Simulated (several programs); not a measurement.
# CaYAlO4 (I4mm) from semi-empirical methods to plane-wave DFT

CaYAlO4 (I4mm) from a database structure, relaxed with r2SCAN in the unnamed code, was computed with several methods. Space group I4mm (No. 107), tetragonal; a = 3.639 Å, c = 11.801 Å in the conventional setting, 11.16 Å³ an atom. Around Ca lie 9 O at 2.23–2.59 Å; around Y lie 9 O at 2.23–2.59 Å; around Al lie 6 O at 1.82–2.04 Å; around O lie 1 Al at 2.04 Å and 1 Ca at 2.23 Å and 4 Y at 2.59 Å; around O lie 1 Al at 1.94 Å and 1 Y at 2.23 Å and 4 Ca at 2.59 Å; around O lie 2 Al at 1.82 Å and 2 Y at 2.43 Å and 2 Ca at 2.53 Å. No spin polarisation and no zero-point or thermal motion.

Space group I4mm (No. 107). a = 3.639 Å, b = 3.639 Å, c = 11.801 Å, α = 90.00°, β = 90.00°, γ = 90.00°
```
atom  site  symmetry       x       y       z
  Ca    2a       4mm  0.5000  0.5000  0.1435
   Y    2a       4mm  0.0000  0.0000  0.3587
  Al    2a       4mm  0.0000  0.0000  0.0056
   O    2a       4mm  0.5000  0.5000  0.3327
   O    2a       4mm  0.0000  0.0000  0.1700
   O    4b      2mm.  0.0000  0.5000  0.4947
```

Gaps and times are for a single point on this cell; volume and bulk modulus come from each method's own relaxation or energy curve at fixed shape, which is too stiff where a cell has free coordinates or axes. Times are rough, from shared hosts (AMD EPYC 7R13 Processor; Arm Neoverse V2; NVIDIA H100 80GB HBM3), and each method has its own mesh and cell size. A dagger marks a closed or tiny gap in a crystal that DFT finds insulating: a failure of the method or a wrong SCF state. A double dagger marks a value from a curve with shape and coordinates held. A star marks a curve whose lowest point is an end point. PM6 (MOPAC), PM7 (MOPAC), GFN1-xTB (tblite) treat a cluster of cells at its zone centre, which samples few k points: where these miss a band edge, the gap comes out too large for that reason alone. Gaps from k meshes are read at a limited set of points (mesh, symmetry points, PBE's band edges), so each method's own least gap may be somewhat smaller. xTB and the PM methods were fitted mostly to molecules, and can miss a solid's gap by electronvolts. Minimal bases can be far off for gaps. Times of the plane-wave rungs are withheld (a dash), since they come from other jobs, hosts and meshes; the meshes of hybrids and Hartree-Fock don't converge their gaps to the digits shown. GLLB-SC's gap includes the derivative discontinuity. d marks a direct gap, i an indirect one (no mark: not told apart), a dash a value that wasn't computed or didn't pass its checks.

| method | kind | gap (eV) | own volume (Å³/atom) | bulk modulus (GPa) | atoms computed | processor time |
| --- | --- | --- | --- | --- | --- | --- |
| PBEsol | semilocal | – | 11.07 | – | 7 | – |
| light PBE (260 eV, its own mesh) | light plane-wave | 3.59 i | – | – | 7 | 2.6 s |
| GFN1-xTB (tblite) | tight binding | 0.00† | 10.76‡ | 102‡ | cluster | – |
| PBE+SOC | semilocal | 3.58 i | – | – | 7 | – |
| PBE | semilocal | 3.58 i | 11.45 | 165‡ | 7 | – |
| LDA | semilocal | 3.44 i | 10.73 | – | 7 | – |
| PM6 (MOPAC) | semi-empirical | 8.56 | – | – | cluster | – |
| PM7 (MOPAC) | semi-empirical | 2.52 | 12.21*‡ | – | cluster | – |
| r2SCAN | semilocal | 4.09 i | 11.16 | 183‡ | 7 | – |
| LC-ωPBE | hybrid | 10.59 i | – | – | 7 | – |
| PBE/SZV (CP2K) | small basis | 3.92 i | 12.38*‡ | – | 7 | – |
| HSE06 | hybrid | 5.14 i | – | – | 7 | – |
| PBE0 | hybrid | 5.89 i | – | – | 7 | – |
| PBE/DZVP (CP2K) | small basis | 3.58 i | 11.45‡ | 165‡ | 7 | – |
| GLLB-SC (GPAW) | model potential | 6.74 | – | – | 7 | – |
| DDH-PBE0 | hybrid | 5.82 i | – | – | 7 | – |

Against HSE06 (5.14 eV) and with closed or daggered gaps left aside, the nearest gap at the points sampled is that of DDH-PBE0 (+0.68 eV) and the farthest that of LC-ωPBE (+5.45 eV). HSE06 is only a yardstick of convenience: for gaps this wide it usually falls short of measured ones, so a larger value can be the better one.

Volumes against r2SCAN's: PBEsol -0.8 %, PBE +2.5 %, LDA -3.8 %.

Runs without a result: GFN2-xTB (tblite) (single point).

Only the rows marked +SOC include spin-orbit coupling.
